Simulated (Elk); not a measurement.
**Deep levels in SrPd**

```
CELL_PARAMETERS angstrom
2.12616 -5.66968 0.00000
2.12616 5.66968 0.00000
0.00000 0.00000 4.52184
ATOMIC_POSITIONS crystal
Sr 0.86069 0.13931 0.75000
Sr 0.13931 0.86069 0.25000
Pd 0.57059 0.42941 0.75000
Pd 0.42941 0.57059 0.25000
```

Atoms are numbered in the order listed.

Structure from Materials Project entry mp-999143 (possibly hypothetical), not relaxed further.

Spin polarisation is left out, and whether a magnetic state lies lower isn't shown here.

Method: Elk 11.2.3 with local patches, DFT, PBE, all-electron APW+lo, Dirac cores, scalar-relativistic bands.

Settings: a Γ-centred 7×7×7 k mesh, Fermi–Dirac smearing of 0.0272 eV, R·Kmax = 8 on the mean sphere radius, lmax = 10, no spin polarisation; local orbitals for empty d or f shells were added to the species files; no run of a second program bears this one out, and levels, gaps and moments can depend on Elk's basis and start.

Levels are Kohn–Sham eigenvalues in eV below the Fermi level. Cores are solved by the Dirac equation on point nuclei, without Breit or QED terms; the bands are scalar-relativistic. These are initial-state values: measured binding energies are usually larger (except deep s levels of the heaviest atoms), while splittings and shifts carry over better.

Sr1 (sphere radius 2.41 bohr, 35.70 e inside): 1s 15925.3, 2s 2150.9, 2p1/2 1956.90, 2p3/2 1888.49, 3s 327.73, 3p1/2 257.27, 3p3/2 246.78, 3d3/2 123.14, 3d5/2 121.31
Pd3 (sphere radius 2.41 bohr, 44.63 e inside): 1s 24151.9, 2s 3524.4, 2p1/2 3269.0, 2p3/2 3109.6, 3s 634.39, 3p1/2 533.58, 3p3/2 505.79, 3d3/2 327.37, 3d5/2 321.83

Task: What are the spin–orbit splittings of the core shells of Pd3?

Result: 2p 159.4 eV, 3p 27.8 eV, 3d 5.5 eV.

Run time: the Elk run behind this (4 atoms in its input) took 9.5 min (wall time) on one thread of Arm Neoverse N1. The command was `OMP_NUM_THREADS=1 elk`. The host was shared with other jobs, which can slow a run.
